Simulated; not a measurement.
## AlGaN2: the gap under pressure

AlGaN2, P3m1, a = 3.143 Å, c = 5.093 Å. The structure is a Materials Project entry; whether it is the stable form wasn't checked. The program: r2SCAN, PAW, 500 eV, Γ-centred 12×12×6 mesh on 4 atoms, Gaussian smearing 0.02 eV; no spin polarisation. Cell and atoms are relaxed at each pressure, and no other structure is tried, so the rows at high pressure may lie past a change of phase. The gap is sought over the whole zone. The pressures are the targets, met within 0.06 GPa.

| P (GPa) | gap y (eV) |
| --- | --- |
| -3.0 | 3.280 |
| 0.0 | 3.395 |
| 3.0 | 3.505 |
| 8.0 | 3.675 |
| 15.0 | ? |
| 30.0 | 4.289 |
| 60.0 | 4.923 |

Question: Fit y = E0 + αP + βP² to the other rows and predict the missing gap.

Answer: Least squares on the rows shown. y = 3.3958 + 0.034703 P − 0.00015472 P². So α = 34.7 meV/GPa at zero pressure. With a term in P³ added, the coefficient of P becomes 0.03737, 8 % more, which shows how far this figure hangs on the form. At P = 15.0 the fit asked for gives 3.882 eV. The run gave 3.889 eV, so the fit is 0.007 eV too low, within the rms miss on the fitted rows (0.008 eV).

Semilocal functionals give gaps under the measured ones; changes of the gap mostly carry over better.

Timing: 13 of the runs behind this (inputs of 4 atoms) took 19 to 77 s of wall time each (median 38 s), on one thread of Arm Neoverse V1 or Intel Xeon Platinum 8488C (Sapphire Rapids). Among them: r2SCAN cell relaxation, 38 s. The hosts were shared with other jobs. The program was a development build.
